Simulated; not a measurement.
RbAu under changes of volume

One of the cells (34.410 Å³/atom); the others are scaled copies at fixed shape and fractional positions:

```
Au Rb
1.0
     4.09800    0.00000    0.00000
     0.00000    4.09800    0.00000
     0.00000    0.00000    4.09800
Au Rb
1 1
Direct
  0.00000 0.00000 0.00000
  0.50000 0.50000 0.50000
```

| Property | Result |
| --- | --- |
| Program | unnamed code |
| Functional | PBE |
| Potentials or basis | built-in PAW |
| Cutoff | 420 eV (not typed: the program's choice for these potentials) |
| k mesh | 7 × 7 × 7 |
| Occupations | fermi-dirac, width 0.05 eV |
| Spin | no spin polarisation |

```tsv
volume (Å³/atom)	energy over the lowest point (meV/atom)	pressure (GPa)	gap on the mesh (eV)
32.345	27.04	2.2	1.06
33.034	?	?	?
33.722	12.01	1.3	1.09
34.410	7.00	1.0	1.10
35.098	3.42	0.7	1.11
35.786	1.13	0.4	1.13
36.475	0.00	0.1	1.14
```

Question: What does the run at 33.034 Å³/atom give?

Answer: Energy over the lowest point 18.63 meV/atom; pressure 1.7 GPa; gap on the mesh 1.07 eV.

Worked out: A Birch-Murnaghan fit of order 3 (a polynomial in V^(-2/3)) to the other rows has its minimum at 36.88 Å³/atom, just outside them, with B0 = V·E''(V) = 12.2 GPa and B' = 4.7. It gives 18.63 meV/atom at 33.034 Å³/atom, against the run's 18.63, and -dE/dV = 1.7 GPa, against 1.7. A straight line through the other rows of the gap, of slope 0.663 eV per unit of ln V, gives 1.07 eV, against the run's 1.07.

Energies are extrapolated to zero smearing.

Caveats: odd divisions of the mesh miss points on the zone boundary, where band edges often lie, so the gap on the mesh can be too wide; spin-orbit coupling is left out, which moves the levels of the heavy elements.

A mesh can miss the band edges.

Cost: 7 timed runs behind this (PBE single point; inputs of 2 atoms) needed 0.87 to 1.2 s of wall time each (median 0.95 s), on 2 threads of Intel Xeon Platinum 8259CL (Skylake/Cascade Lake). Launch command: `dft run input.yaml --threads 2 --pin off --max-ram 5632MiB --backend cpu --events-out ev --progress --plain --runs-dir out`. The hosts were shared, so the times are rough. The program was a development build.
